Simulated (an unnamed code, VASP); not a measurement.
Co in VASP and in the unnamed code

The input INCAR:

```
SYSTEM = Co
PREC     = Accurate       ! precision mode
ENCUT    = 520            ! plane-wave cutoff, eV
EDIFF    = 1E-8           ! SCF threshold, eV
ISMEAR   = -1             ! smearing method
SIGMA    = 0.05           ! smearing width, eV
LREAL    = .False.        ! projectors in reciprocal space
LASPH    = .True.         ! aspherical terms in the spheres
NELM     = 100            ! most SCF steps
ALGO     = Normal         ! electronic algorithm
ISIF     = 2              ! what is computed and relaxed
LWAVE    = .False.        ! write WAVECAR
LCHARG   = .False.        ! write CHGCAR
GGA      = PE             ! functional
LEFG     = .True.       
NBANDS   = 10             ! bands
```

KPOINTS

```
Automatic mesh
0
Gamma
  18 18 18
  0 0 0
```

The input POSCAR:

```
Co
1.0
    0.0000000000      1.7566572351      1.7566572351
    1.7566572351      0.0000000000      1.7566572351
    1.7566572351      1.7566572351      0.0000000000
Co
1
Direct
    0.0000000000      0.0000000000      0.0000000000
```

Input for the unnamed code:

```yaml
crystal:
  lattice:
    - [0.0, 1.7566572351, 1.7566572351]
    - [1.7566572351, 0.0, 1.7566572351]
    - [1.7566572351, 1.7566572351, 0.0]
  atoms:
    - { symbol: Co, position: [0.0, 0.0, 0.0] }
kpoints:
  mp_grid: { grid: [18, 18, 18] }
scf:
  occupations: { method: fermi_dirac, width: 0.05 }
hamiltonian:
  xc: pbe
  pseudopotentials: { kind: paw }
output:
  forces: true
  stress: true
  eigenvalues: true
  efg: { contact_densities: true }
  write_density: true
  write_potential: true
  elf: true
  volumetric_format: npy
```

Alike in both runs: task electric field gradients; functional PBE; k mesh 18 × 18 × 18; occupations fermi-dirac, width 0.05 eV; no spin polarisation.

|  | VASP | unnamed code |
| --- | --- | --- |
| version | VASP 6.6.1 | unnamed code |
| potentials or method | VASP PAW PBE potentials, release 64 (Co) | PAW with the unnamed code's default frozen-core files, scalar-relativistic |
| plane-wave cutoff (eV) | 520 | 420 |
| valence electrons in the cell | 9 | 17 |

VASP gave:

- pressure (GPa): -11.9
- Vzz of the field gradient on the site that differs most (V/Å²): 0.0

What did the unnamed code give for the same quantities?

Pressure (GPa): -11.5; Vzz of the field gradient on the site that differs most (V/Å²): 0.0.

The functional is the same, so the differences come from potentials, cutoffs and numerics. The two sets of potentials don't hold the same shells in valence.

Caveats: the run has no spin polarisation. Spin polarisation is off, so any magnetic state and its effect on volume and gap are missing.

Cost of the runs:

- unnamed code: 3.3 s of wall time on 1 thread of an Arm Neoverse V1, started by `dft run input.yaml --threads 1 --pin off --max-ram 3072MiB --backend cpu --events-out ev --progress --plain --runs-dir out`.

Each time is that of a single run on a shared host, so it is rough. A time includes anything else that the run computed. The unnamed code was a development build.
